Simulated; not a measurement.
TiPd: changes ranked by their effect on the pressure

```xyz
2
Lattice="3.1758 0.0000 0.0000 0.0000 3.1758 0.0000 0.0000 0.0000 3.1758" Properties=species:S:1:pos:R:3 pbc="T T T"
Ti    1.5879    1.5879    1.5879
Pd    0.0000    0.0000    0.0000
```

Atom numbers follow the list: Ti1, Pd2.

Structure from Materials Project entry mp-11546 (possibly hypothetical), not relaxed further.

Spin polarisation is left out, and whether a magnetic state lies lower isn't shown here.

The calculation used DFT, LDA, all-electron LAPW, scalar-relativistic.

Settings: a Γ-centred 13×13×13 k mesh, Fermi–Dirac smearing of 0.05 eV, basis error target 0.5 meV/atom, no spin polarisation.

In this reference run the pressure is -11.0 GPa (positive in compression). Each change below is made alone, on the same k mesh, with fractional coordinates held unless an atom is moved; x, y and z are the Cartesian axes.

One change shifts the pressure by -2.5 GPa. Which?
A. x and y strained by +4 %, z held
B. volume scaled by 1.02
C. functional pbesol
D. atom 1 (Ti) moved by (0.0000, 0.0000, 0.0800) Å
E. functional pbe
F. volume scaled by 0.98

B. The others give: atom 1 (Ti) moved by (0.0000, 0.0000, 0.0800) Å, +0.3 GPa; x and y strained by +4 %, z held, -8.6 GPa; functional pbe, +11.1 GPa; functional pbesol, +4.7 GPa; volume scaled by 0.98, +2.8 GPa.

Time and hardware: 7 timed runs behind this (inputs of 2 atoms) took 26 to 46 s of wall time each (median 29 s), on one thread of Arm Neoverse V1 (where recorded). Some hosts were shared, so the times are rough. The program was a development build.
